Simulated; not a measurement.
Input deck for the program, then the block of the output on the nuclei.

The start is a computed structure from the Materials Project (it need not be an observed phase).

```yaml
crystal:
  lattice:
    - [5.23658196, 0.0, 0.0]
    - [0.0, 5.23658196, 0.0]
    - [0.0, 0.0, 7.89915727]
  atoms:
    - { symbol: W, position: [0.0, 0.5, 0.21665774] }
    - { symbol: W, position: [0.0, 0.5, 0.71665774] }
    - { symbol: W, position: [0.5, 0.0, 0.28334226] }
    - { symbol: W, position: [0.5, 0.0, 0.78334226] }
    - { symbol: O, position: [0.29704974, 0.29704974, 0.75] }
    - { symbol: O, position: [0.79704974, 0.79704974, 0.25] }
    - { symbol: O, position: [0.29704974, 0.70295026, 0.25] }
    - { symbol: O, position: [0.20295026, 0.20295026, 0.25] }
    - { symbol: O, position: [0.79704974, 0.20295026, 0.75] }
    - { symbol: O, position: [0.70295026, 0.70295026, 0.75] }
    - { symbol: O, position: [0.20295026, 0.79704974, 0.75] }
    - { symbol: O, position: [0.70295026, 0.29704974, 0.25] }
    - { symbol: O, position: [0.0, 0.5, 0.99419025] }
    - { symbol: O, position: [0.5, 0.0, 0.50580975] }
    - { symbol: O, position: [0.0, 0.5, 0.49419025] }
    - { symbol: O, position: [0.5, 0.0, 0.00580975] }
kpoints:
  mp_grid: { grid: [4, 4, 3] }
scf:
  occupations: { method: fermi_dirac, width: 0.02 }
hamiltonian:
  xc: pbe
  pseudopotentials: { kind: paw }
output:
  forces: true
  stress: true
  populations: true
  efg: { quadrupole_moments_barn: { O: -0.02558 }, contact_densities: true }
relax:
  f_tol: 0.02
  max_steps: 60
```

```sh
dft run input.yaml --threads 1 --pin off --max-ram 3072MiB --backend cpu --events-out ev --progress --plain --runs-dir out
```

The run relaxes the ions first, and the block belongs to the relaxed positions.

Of the output, the block on the nuclei alone is shown; the set-up, the SCF iterations, energies, forces and stress are cut. One atom of each set with nearly equal values is shown.

```
--- PAW observables at the nuclei: V_zz in 10²¹ V/m², potentials from the cell's mean, atoms counted from 1 ---
  atom   1  W  V_zz =   +17.509676   η = 0.0000   by run symmetry: allowed
            electrostatic potential = -14800.059311 V   contact ρ = 8822141.085483 e/Å³
  atom   5  O  V_zz =    +4.565012   η = 0.4728   by run symmetry: allowed   C_q = -2.8236 MHz
            electrostatic potential = -623.571046 V   contact ρ = 2157.238825 e/Å³
  atom  13  O  V_zz =    +1.708917   η = 0.0000   by run symmetry: allowed   C_q = -1.0570 MHz
            electrostatic potential = -623.346226 V   contact ρ = 2158.488067 e/Å³
```

The relaxation (3 steps) took 72 s of wall time (72 s of CPU time) and 0.56 GiB at its peak, on 1 thread of Arm Neoverse N1 (aarch64; 8 cores open to the job, memory cap 3.0 GiB, no GPU), a shared host with a load of 0.8 a core.

Without spin–orbit coupling the gradients at and beside W can be off by some per cent, at some sites by more.
